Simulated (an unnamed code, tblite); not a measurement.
## A script for BeCl₂ (GFN2-xTB)

These are simulated results from tblite 0.8.0, not measurements. The cell began as a measured structure and was relaxed with r2SCAN+rVV10 in plane waves (unnamed code). All runs are without spin polarisation.

It is orthorhombic, Ibam (No. 72); a = 5.147 Å, b = 9.698 Å, c = 5.203 Å in the conventional setting, 21.64 Å³ an atom. Be is surrounded by 4 Cl at 2.03 Å; Cl is surrounded by 2 Be at 2.03 Å.

tblite solves periodic systems at the zone centre alone, so the script builds a cluster of 2×1×2 conventional cells (48 atoms), which folds in a coarse mesh of k points.

The script, run.py:

```python
import json
from ase import Atoms
from ase.build import make_supercell
from ase.units import Bohr, GPa, Hartree
from tblite.interface import Calculator

atoms = Atoms(['Be', 'Be', 'Cl', 'Cl', 'Cl', 'Cl'],
              cell=[[-2.57358099, 4.84885093, 2.60157428], [2.57358099, -4.84885093, 2.60157428], [2.57358099, 4.84885093, -2.60157428]],
              scaled_positions=[[0.25, 0.25, 0.0], [0.75, 0.75, 0.0], [0.11352951, 0.213172215, 0.326701726], [0.88647049, 0.786827785, 0.673298274], [0.38647049, 0.713172215, 0.099642705], [0.61352951, 0.286827785, 0.900357295]],
              pbc=True)
cluster = make_supercell(atoms, [[0, 2, 2], [1, 0, 1], [2, 2, 0]])
calc = Calculator('GFN2-xTB', cluster.numbers, cluster.positions / Bohr, lattice=cluster.cell[:] / Bohr, periodic=cluster.pbc)
calc.set('temperature', 0.02 / Hartree)
calc.set('max-iter', 150)
res = calc.singlepoint()
levels = res.get('orbital-energies') * Hartree
nv = round(res.get('orbital-occupations').sum() / 2)
cells = len(cluster) // len(atoms)
out = {'energy_per_cell': res.get('energy') * Hartree / cells, 'homo': levels[nv - 1], 'lumo': levels[nv],
       'stress': (-res.get('virial') * Hartree / cluster.get_volume() / GPa).tolist(), 'charges': res.get('charges')[:len(atoms)].tolist(), 'electrons': 2 * nv / cells}
json.dump(out, open('results.json', 'w'))
for key, value in out.items():
    print(key, value)
```

Command: `python run.py`.

The log:

```
------------------------------------------------------------
  cycle        total energy    energy error   density error
------------------------------------------------------------
      1     -151.8407150725  -1.5201482E+02   4.7514453E-01
      2     -131.8429933211   1.9997722E+01   8.8462282E-01
      3     -108.8473210262   2.2995672E+01   1.0671695E+00
      4     -103.1227941044   5.7245269E+00   8.6364047E-01
      5     -152.2267838195  -4.9103990E+01   3.0359618E-01
      6     -158.5709625431  -6.3441787E+00   5.9995540E-02
      7     -158.6660663178  -9.5103775E-02   5.8313696E-02
      8     -158.8247487618  -1.5868244E-01   4.1047943E-02
      9     -158.9068911612  -8.2142399E-02   2.5421002E-02
     10     -158.9461616324  -3.9270471E-02   1.5677556E-02
     11     -158.9743071891  -2.8145557E-02   3.0048308E-03
     12     -158.9750310289  -7.2383983E-04   2.2314703E-03
     13     -158.9748521103   1.7891863E-04   2.1568721E-03
     14     -158.9749070501  -5.4939810E-05   1.6213543E-03
     15     -158.9751821852  -2.7513517E-04   3.2441540E-04
     16     -158.9751745710   7.6142211E-06   2.8550469E-04
     17     -158.9751758170  -1.2460119E-06   2.6440418E-04
     18     -158.9751810704  -5.2533920E-06   1.5538887E-04
     19     -158.9751827305  -1.6600580E-06   1.1460712E-04
     20     -158.9751842988  -1.5683723E-06   3.3297154E-05
     21     -158.9751843264  -2.7601089E-08   2.5434969E-05
     22     -158.9751843430  -1.6508096E-08   3.8462241E-06
------------------------------------------------------------

energy_per_cell -540.7418886813748
homo -11.821305481707148
lumo -2.32647251340945
stress [[-3.0115373219194628, -8.05656879230468e-07, 8.498207871895837e-08], [-8.056568792509428e-07, -3.439760953095819, 1.6777456437900408e-08], [8.498207889772811e-08, 1.6777456475385375e-08, 2.503426035593223]]
charges [0.6294267330091264, 0.629426709089077, -0.31471573063499914, -0.3147135361583481, -0.3147126251596115, -0.3147137746064676]
electrons 32.0
```

The cycle table is in hartree for the whole cluster, and the lines after it are in eV (the energy for one cell). The printed stress is in GPa and positive in compression, and the pressure is its mean diagonal.

GFN2-xTB gives a gap of 9.49 eV. On the same cell, plane-wave PBE (unnamed code, 8×8×8 k points and the special points) gives a gap of 6.45 eV and r2SCAN a gap of 7.03 eV; on shared hosts these took about 13 and 31 core-seconds on the 6-atom cell. Semilocal gaps usually lie below measured ones. xTB was fitted to molecules, so gaps, charges and pressures of solids can be far off, and the gap also depends on the size of the cluster.

The same script was run on cells scaled at fixed shape and fractional coordinates:

| volume (Å³/atom) | energy (meV/atom) | pressure (GPa, positive in compression) | gap (eV) |
| --- | --- | --- | --- |
| 19.05 | 18.9 | 4.34 | 10.14 |
| 20.34 | -1.9 | 1.02 | 10.08 |
| 21.64 | 0.0 | -1.32 | 9.49 |
| 22.94 | 18.2 | -3.05 | 8.86 |
| 24.24 | 48.2 | -4.28 | 8.26 |

A Birch-Murnaghan fit puts the minimum at 20.85 Å³/atom, 3.7 % below the given cell, with a bulk modulus of 39.2 GPa at fixed shape.

xTB was fitted mostly to molecules, and a small cluster samples few k points, so gaps, pressures and kinks along a curve can be far from a solid's.
